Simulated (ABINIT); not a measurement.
# CSO in ABINIT: the effect of functional

Crystal: CSO.

```
CELL_PARAMETERS angstrom
2.60072 -3.62786 0.00000
2.60072 3.62786 0.00000
-0.93099 0.00000 4.14162
ATOMIC_POSITIONS crystal
S 0.31168 0.31168 0.99850
O 0.78374 0.78374 0.43643
C 0.58039 0.58039 0.24835
```

The cell comes from a database or a generator and needn't be the stable form of this composition.

Alike in all runs:

| Item | Value |
| --- | --- |
| Program | ABINIT 10.8.3 (patched build) |
| Task | band structure |
| k mesh | 7 × 7 × 7 |
| Occupations | fermi-dirac, width 0.05 eV |
| Spin | no spin polarisation |

```tsv
functional	potentials or basis	cutoff	gap on the mesh (eV)	pressure (GPa)	largest force (eV/Å)
PBEsol	PseudoDojo NC SR PBEsol v0.4.1 standard	1143 eV	4.90	-0.7	1.08
LDA	JTH PAW LDA v2.0	626 eV	4.76	-2.3	1.33
r2SCAN	JTH PAW PBE v2.0	762 eV	?	?	?
```

Q: What does the run with functional r2SCAN give?

A: gap on the mesh 5.29 eV; pressure -1.0 GPa; largest force 1.42 eV/Å.

Caveats: forces of over 1 eV/Å show positions far from the minimum, so gaps and moduli don't describe the material at rest (some runs); the atomic spheres overlap (some runs); the PAW data sets were made with another functional, which shifts forces and pressure a little (some runs).

Wall time of the runs with 3 atoms in the input: LDA band structure, 47 s; PBEsol band structure, 2.6 min; r2SCAN band structure, 3.9 min. They ran on 4 MPI ranks of Intel Xeon Platinum 8488C (Sapphire Rapids). Launch command: `mpirun --bind-to none -np 4 abinit run.abi > log 2>&1`. Each time covers all that its run computed. The hosts were shared with other jobs, which can slow a run.
